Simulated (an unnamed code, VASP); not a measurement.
**VH2: VASP beside the unnamed code**

INCAR

```
ALGO = Normal
EDIFF = 1E-7
ENCUT = 520
GGA = PE
ISIF = 2
ISMEAR = -1
ISPIN = 2
LASPH = True
LCHARG = False
LMAXMIX = 4
LORBIT = 11
LREAL = False
LWAVE = False
MAGMOM = 2 0 0
NBANDS = 18
NELM = 150
PREC = Accurate
SIGMA = 0.05
```

File KPOINTS:

```
k-points
0
Gamma
  11 11 11
```

POSCAR

```
VH2
1.0
    0.0000000000      2.1773831823      2.1773831823
    2.1773831823      0.0000000000      2.1773831823
    2.1773831823      2.1773831823      0.0000000000
V H
1 2
Direct
    0.0000000000      0.0000000000      0.0000000000
    0.7500000000      0.7500000000      0.7500000000
    0.2500000000      0.2500000000      0.2500000000
```

File input.yaml:

```yaml
crystal:
  lattice:
    - [0.0, 2.1773831823, 2.1773831823]
    - [2.1773831823, 0.0, 2.1773831823]
    - [2.1773831823, 2.1773831823, 0.0]
  atoms:
    - { symbol: V, position: [0.0, 0.0, 0.0], spin: 2.0 }
    - { symbol: H, position: [0.75, 0.75, 0.75] }
    - { symbol: H, position: [0.25, 0.25, 0.25] }
hamiltonian:
  xc: pbe
  pseudopotentials: { kind: paw }
magnetization:
  spin_polarized: true
kpoints:
  mp_grid: { grid: [11, 11, 11] }
scf:
  occupations: { method: fermi_dirac, width: 0.05 }
output:
  forces: true
  stress: true
  eigenvalues: true
```

Change from the starting cell: volume scaled by 1.06.

Alike in both runs: task single point; functional PBE; k mesh 11 × 11 × 11; occupations fermi-dirac, width 0.05 eV; collinear spin, ferromagnetic start.

|  | VASP | unnamed code |
| --- | --- | --- |
| version | VASP 6.6.1 | unnamed code |
| potentials or method | VASP PAW PBE potentials, release 64 (V_sv, H) | unnamed-code PAW |
| plane-wave cutoff (eV) | 520 | 420 |
| valence electrons in the cell | 15 | 15 |

```tsv
	VASP	unnamed code	unnamed code less VASP
gap on the k mesh at the Fermi level (eV)	none	none	-
pressure (GPa)	-14.4	-14.4	-0.03
net moment per atom (μB)	0.00	0.00	0.000
```

A gap of «none» marks a metal or a gap that the smearing closes. With one functional, cell and mesh, what is left measures potentials, basis and numerics.

Caveats: the starting moments weren't kept (unnamed code).

How long it took:

|  | VASP | unnamed code |
| --- | --- | --- |
| wall time | not given | 1.6 s |
| run on | 1 core | 2 threads |
| processor | Intel Xeon Platinum 8559C (Emerald Rapids) | Arm Neoverse V2 |
| launch command | `mpirun -np 1 vasp_std > vasp.out` | `dft run input.yaml --threads 2 --pin off --max-ram 5120MiB --backend cpu --events-out ev --progress --plain --runs-dir out` |

Each run was timed once on a host shared with other jobs, which can slow it. A time includes anything else that the run computed. The unnamed code was a development build.
